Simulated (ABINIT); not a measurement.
A run of ABINIT 10.8.3 (patched build):

File run.abi:

```
# Pseudopotentials
pp_dirpath "./"
pseudos "41_Nb_13_1.5_1.7_pbe_n_v1.0.psp8, 05_B_3_1.5_1.7_pbe_n_v1.0.psp8"

# Structure
acell 3*1.0
rprim
     5.8316948206     0.0000000000     0.0000000000
    -2.9158474103     5.0503958618     0.0000000000
     0.0000000000     0.0000000000     6.2474345680
ntypat 2
znucl 41 5
natom 3
typat 1 2 2
xcart
     0.0000000000     0.0000000000     0.0000000000
     2.9158474106     1.6834652871     3.1237172840
    -0.0000000003     3.3669305747     3.1237172840

# Plane-wave basis
ecut 26.0

# k points
kptopt 1
ngkpt 4 4 3
nshiftk 1
shiftk 0.0 0.0 0.0

# Exchange and correlation
ixc -428
hyb_mixing_sr 0.15

# Bands and occupations
nband 14
occopt 3
tsmear 0.05 eV

# SCF cycle
nstep 60
toldfe 1.0e-7

# Output
iomode 3
prtwf 0
prteig 0
prtebands 0
prtden 1
prtvha 1
prtvclmb 1
prtpot 1
prtelf 1
```

Potentials or basis: SPMS NC PBE v1.0.

Command:

```bash
$ mpirun --bind-to none -np 4 abinit run.abi > log 2>&1
```

Hardware: 4 MPI ranks on Arm Neoverse V2 (shared host).

**Question.** How long does it take, and how much memory?

**Answer.** Run time: 6.5 min on 4 MPI ranks on Arm Neoverse V2, on a shared host, peak memory 0.28 GiB a rank. Counts: scf iterations 31, mpi ranks 4, k points 8, bands 14, plane waves 1184.
